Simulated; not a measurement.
Runs of the program on LaSe. Symmetry: Fm-3m, No. 225, cubic system. Conventional cell: a = 6.060 Å, b = 6.060 Å, c = 6.060 Å, α = 90.00°, β = 90.00°, γ = 90.00°. La (site symmetry m-3m) has 6 Se at 3.03 Å as nearest neighbours. Around Se (site symmetry m-3m) lie 6 La at 3.03 Å.

| task | level | potentials or basis | spin | U | cell | cutoff (eV) | points for each segment of the path | hubbard projectors | double counting | gap on the mesh (eV) | pressure (GPa) | relaxed volume (Å³/atom) |
| --- | --- | --- | --- | --- | --- | --- | --- | --- | --- | --- | --- | --- |
| single point | PBE | built-in PAW | off | - | as given | 500 | - | - | - | none | 1.7 | - |
| band structure | PBE | built-in PAW | SOC, no magnetisation | - | as given | 420 | 14 | - | - | none | 1.7 | - |
| relaxation of cell and atoms | LDA+U | built-in PAW | off | La f U = 7 eV | relaxed | 420 | - | ortho-atomic (the default) | fll (the default) | none | 0.0 | 27.27 |
| relaxation of cell and atoms | rPW86-PBE+rVV10 | built-in PAW | off | - | relaxed | 420 | - | - | - | - | 0.0 | (a) |

Alike in all rows: k mesh 8 × 8 × 8; smearing fermi-dirac 0.05 eV.

Question: Fill in the values left out.

Answer: (a) 29.12.

Caveats: the plane-wave basis is chosen anew once the cell has moved, so the energies of steps on either side of that aren't comparable (some runs); the PAW data sets come from PBE, with cores solved anew for the run's functional, which leaves a small shift of forces and pressure (some runs); the magnetic or orbital state may not be the lowest (some runs); U without spin polarisation on a metal has little footing (some runs).

A k mesh can miss the band edges, and rows without SOC leave out spin-orbit coupling on La, Se.

A gap of «none» marks a metal or a gap under the smearing width.

Cost: 4 timed runs behind this (inputs of 2 atoms) took 1.7 to 26 s of wall time each, on 2 threads of Arm Neoverse V1. Among them: PBE single point, 1.7 s; LDA+U cell relaxation, 7.1 s; PBE band structure with spin-orbit coupling, 26 s. Launch command: `dft run input.yaml --threads 2 --pin off --max-ram 5120MiB --backend cpu --events-out ev --progress --plain --runs-dir out`. The times give a sense of scale, and aren't a controlled comparison. The hosts were shared, so the times are rough. The program was a development build.
